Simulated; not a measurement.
Independent-particle absorption of K$_{2}$NaYF$_{6}$ (Fm-3m, a = 8.899 Å, b = 8.899 Å, c = 8.899 Å, α = 90.00°, β = 90.00°, γ = 90.00°), no local fields or excitons, 0.1 eV broadening. Theory: DFT PBE, scalar-relativistic, plane waves, PAW.

Plane waves to 420 eV, a k mesh through Γ of 6×6×6 on the computed 10-atom cell and Gaussian smearing (0.02 eV); no spin polarisation. The spectrum is summed on a 9×9×9 mesh.

```xyz
10
Lattice="0.0000 4.4497 4.4497 4.4497 0.0000 4.4497 4.4497 4.4497 0.0000" Properties=species:S:1:pos:R:3 pbc="T T T"
K     6.6746    6.6746    6.6746
K     2.2249    2.2249    2.2249
Na    4.4497    4.4497    4.4497
Y     0.0000    0.0000    0.0000
F     2.1685    4.4497    4.4497
F     4.4497    4.4497    2.1685
F     6.7309    4.4497    4.4497
F     4.4497    2.1685    4.4497
F     4.4497    6.7309    4.4497
F     4.4497    4.4497    6.7309
```

(photon energy (eV), ε2,xx): (0.0, 0.00), (0.4, 0.00), (0.8, 0.00), (1.2, 0.00), (1.6, 0.00), (2.0, 0.00), (2.4, 0.00), (2.8, 0.00), (3.2, 0.00), (3.6, 0.00), (4.0, 0.00), (4.4, 0.00), (4.8, 0.00), (5.2, 0.00), (5.6, 0.00), (6.0, 0.00), (6.4, 0.01), (6.8, 0.26), (7.2, 0.37), (7.6, 0.47), (8.0, 0.54), (8.4, 0.59), (8.8, 3.11), (9.2, 2.99), (9.6, 1.42), (10.0, 2.59), (10.4, 1.62), (10.8, 0.82), (11.2, 0.69), (11.6, 0.70), (12.0, 0.80), (12.4, 2.22), (12.8, 2.14), (13.2, 1.25), (13.6, 0.51), (14.0, 0.49)

The strongest peak lies near 9.0 eV. ε∞ (xx, yy, zz) = 2.1, 2.1, 2.1.

Cost: 1 run of about 4.8 core-minutes, on AMD EPYC (Zen 3) (shared hosts).